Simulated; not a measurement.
# Two states of BaYFe$_{2}$O$_{5}$

```xyz
9
Lattice="3.9114 0.0000 0.0000 0.0000 3.8969 0.0000 0.0000 0.0000 7.5290" Properties=species:S:1:pos:R:3 pbc="T T T"
Y     0.0000    0.0000    3.7645
Ba    0.0000    0.0000    0.0000
Fe    1.9557    1.9484    1.9887
Fe    1.9557    1.9484    5.5403
O     1.9557    1.9484    0.0000
O     1.9557    0.0000    2.3641
O     1.9557    0.0000    5.1649
O     0.0000    1.9484    2.3528
O     0.0000    1.9484    5.1762
```

Single point with PBE. Cutoff 420 eV, PAW datasets, 5×5×3 Γ-centred k mesh, fermi-dirac filling (width 0.1 eV).

State A: Fe3 up, Fe4 up (collinear spin). State B: Fe3 up, Fe4 down (collinear spin).

Problem. Which state is lower, and how do they differ?

Solution. State B is lower by 4.0 meV an atom at zero smearing; in free energy at this smearing B lies -6.4 meV an atom from A. So small a gap isn't resolved on this mesh where a state is a metal.

| state | free energy (meV/atom) | largest moment in a small sphere (μB) | net moment (μB/cell) | gap on mesh (eV) | pressure (GPa) | largest force (eV/Å) |
| --- | --- | --- | --- | --- | --- | --- |
| A | 6.4 | 3.18 | 7.97 | metal | 1.8 | 0.55 |
| B | 0.0 | 3.10 | 0.00 | metal | 1.7 | 0.25 |

Origin: a database entry at a rescaled volume. Caveats: semilocal functionals often miss the gap of such magnets; the k mesh is coarse if the cell is a metal.

Timing: of two timed runs behind this (inputs of 9 atoms), the shorter took 34 s of wall time and the longer 74 s, on 2 threads (processor not recorded). The program was a development build.
